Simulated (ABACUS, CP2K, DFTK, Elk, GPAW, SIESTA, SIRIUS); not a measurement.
# Cost and result for the equilibrium volume of MgO

**What was measured.** The equilibrium volume of MgO (Fm-3m) is reported as 9.34 Å³/atom at 300 K (arxiv:1807.05012). The runs below try to reproduce it.

Symmetry: Fm-3m, No. 225, cubic system. The conventional cell has a = 4.194 Å, b = 4.194 Å, c = 4.194 Å, α = 90.00°, β = 90.00°, γ = 90.00°. Mg (site symmetry m-3m) is surrounded by 6 O at 2.10 Å. O (site symmetry m-3m) has 6 Mg at 2.10 Å as nearest neighbours.

```tsv
rung	level	program and potentials	cutoff (eV)	k mesh	smearing	task	core time	chip	equilibrium volume (Å³/atom)	miss	notes
GGA	PW91	ABACUS, PseudoDojo NC SR 0.5 PBE stringent, plane waves	1252	9 × 9 × 9	fermi-dirac 0.05	relaxation of cell and atoms	-	Intel Xeon 6975P-C Granite Rapids	9.60	+2.8 %	potentials made for PBE
GGA	PBEsol	GPAW, PAW data sets generated for this functional	800	11 × 11 × 11	fermi-dirac 0.05	equation of state	83 s	Arm Neoverse V2	9.41	+0.7 %	-
GGA	HCTH407	ABACUS, GBRV ultrasoft 1.5 PBE, plane waves	544	9 × 9 × 9	fermi-dirac 0.05	relaxation of cell and atoms	-	Intel Xeon Platinum 8259CL Skylake/Cascade Lake	9.82	+5.1 %	potentials made for PBE
GGA	PBE	ABACUS, PseudoDojo NC SR 0.4.1 PBE standard, plane waves	1143	11 × 11 × 11	fermi-dirac 0.05	equation of state	-	Intel Xeon Platinum 8488C Sapphire Rapids	9.62	+3.0 %	-
GGA	PBEsol	DFTK, PseudoDojo SR PBEsol 0.4.1 standard (PBEsol)	1143	7 × 7 × 7	fermi-dirac 0.05	equation of state	-	Intel Xeon 6975P-C Granite Rapids	9.35	+0.1 %	coarse mesh
GGA	PBEsol	SIESTA, files PseudoDojo sr-pbesol-0.4.1-standard, DZP (energy shift 0.003 Ry; two zetas on semicore shells)	-	11 × 11 × 11	fermi-dirac 0.05	equation of state	-	Arm Neoverse V2	9.55	+2.2 %	atomic basis
meta-GGA	r2SCAN	CP2K, POTENTIAL_UZH Mg GTH-SCAN-q10, O GTH-SCAN-q6; TZVP-MOLOPT-SCAN-GTH basis	-	11 × 11 × 11	fermi-dirac 0.05	equation of state	-	AMD EPYC 9R45 Zen 5	9.47	+1.4 %	atomic basis
LDA	LDA	DFTK, PseudoDojo SR LDA 0.4.1 standard (LDA)	1143	7 × 7 × 7	fermi-dirac 0.05	equation of state	-	Intel Xeon Platinum 8259CL Skylake/Cascade Lake	9.00	-3.6 %	coarse mesh
GGA	PBEsol	SIRIUS, all-electron FP-LAPW, apw+lo standard	-	11 × 11 × 11	fermi-dirac 0.05	equation of state	-	Arm Neoverse V1	9.35	+0.1 %	-
LDA	LDA	Elk, all-electron APW+lo, large basis	-	11 × 11 × 11	fermi-dirac 0.05	equation of state	-	Arm Neoverse N1	9.01	-3.5 %	-
```

Times are single runs on shared hosts, so they are rough; meshes, cutoffs and the tasks' sizes weigh on the time. All rows: no spin polarisation. Smearing widths are in eV. Meshes differ between rows, which moves values too. Meshes are those of the run's cell of 2 atoms unless a note names another. Relaxations start from the cell shown or near it and stop with a little pressure left. The cell shown, of 9.22 Å³ an atom, is the runs' start and not the measured value. Misses use the values as printed. Runs on faulty files, with rough fits or with known faults for this quantity aren't shown. No row holds spin-orbit coupling.

By rung: LDA 9.01; GGA 9.35 to 9.82; LDA on coarse meshes 9.00; GGA on coarse meshes 9.35; GGA in atomic bases 9.55; meta-GGA in atomic bases 9.47 (Å³/atom). Measured: 9.34 Å³/atom at 300 K (arxiv:1807.05012). Closest, coarse meshes and atomic bases left aside, is PBEsol with SIRIUS, all-electron FP-LAPW, apw+lo standard (+0.1 %), and PBE misses by +3.0 % on plain settings. The runs are for a static lattice, while measurements hold temperature and zero-point motion.
